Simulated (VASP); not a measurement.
Input of a VASP 6.6.1 run:

Contents of INCAR:

```
ALGO = Normal
EDIFF = 1E-6
ENCUT = 520
ISIF = 2
ISMEAR = 0
LASPH = True
LCHARG = False
LREAL = False
LWAVE = False
NBANDS = 25
NELM = 100
PREC = Accurate
SIGMA = 0.02
```

KPOINTS

```
k-points
0
Gamma
  8 8 5
```

File POSCAR:

```
CuO
1.0
    2.3420000000     -1.7115000000      0.0000000000
    2.3420000000      1.7115000000      0.0000000000
   -0.8500605740      0.0000000000      5.0580666287
Cu O
2 2
Direct
    0.0000000000      0.5000000000      0.0000000000
    0.5000000000      0.0000000000      0.5000000000
    0.5816000000      0.4184000000      0.2500000000
    0.4184000000      0.5816000000      0.7500000000
```

Potentials or basis: VASP PAW LDA potentials, release 64 (Cu, O).

Command:

```bash
$ cat potpaw_LDA.64/Cu/POTCAR potpaw_LDA.64/O/POTCAR > POTCAR
$ mpirun -np 1 vasp_std > vasp.out
```

(1) Estimate the pressure.

(2) Predict the largest force.

(3) Predict the band gap on the k mesh.

Answers

(1) -8.8 GPa.

(2) 0.427 eV/Å.

(3) none (metal or under the smearing width).

Caveat: the run has no spin polarisation; semilocal functionals often make such compounds metallic where correlation or magnetic order opens a gap, which also shifts bond lengths.

Timing: the LDA single point behind this (4 atoms in its input) took 52 s of wall time on one MPI rank of AMD EPYC 9R45 (Zen 5). The host was shared with other jobs, which can slow a run.
